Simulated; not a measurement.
## MnPt: equation of state with PBEsol

Crystal: MnPt.

```xyz
2
Lattice="2.8300 0.0000 0.0000 0.0000 2.8300 0.0000 0.0000 0.0000 3.6600" Properties=species:S:1:pos:R:3 pbc="T T T"
Pt    1.4150    1.4150    1.8300
Mn    0.0000    0.0000    0.0000
```

* Program: an electronic-structure code
* Task: equation of state
* Functional: PBEsol
* Potentials or basis: all-electron LAPW, scalar-relativistic
* Basis error allowed: 0.001 eV/atom
* k mesh: 9 × 9 × 7
* Occupations: fermi-dirac, width 0.05 eV
* Spin: collinear spin, ferromagnetic start
* Starting moments: [0.0, 4.0] μB

* Equilibrium volume: 14.28 Å³/atom
* Bulk modulus at fixed shape and positions: 171 GPa
* Pressure derivative of the bulk modulus: 4.6 (rough: it moves with the points fitted)

Energy against volume, from the lowest point:
```tsv
volume (Å³/atom)	energy (meV/atom)
13.777	10.11
14.070	1.49
14.363	0.00
14.656	4.77
14.949	14.97
15.243	30.14
15.536	49.91
```

All runs of the series together: 4.1 min on 2 threads of Arm Neoverse V1, with other jobs on the host.

Caveat: the cell was scaled at fixed shape and fractional positions, which overstates the stiffness of a crystal with free parameters, most of all of layers and chains. The run has no spin-orbit coupling, so splittings on Pt are missing.
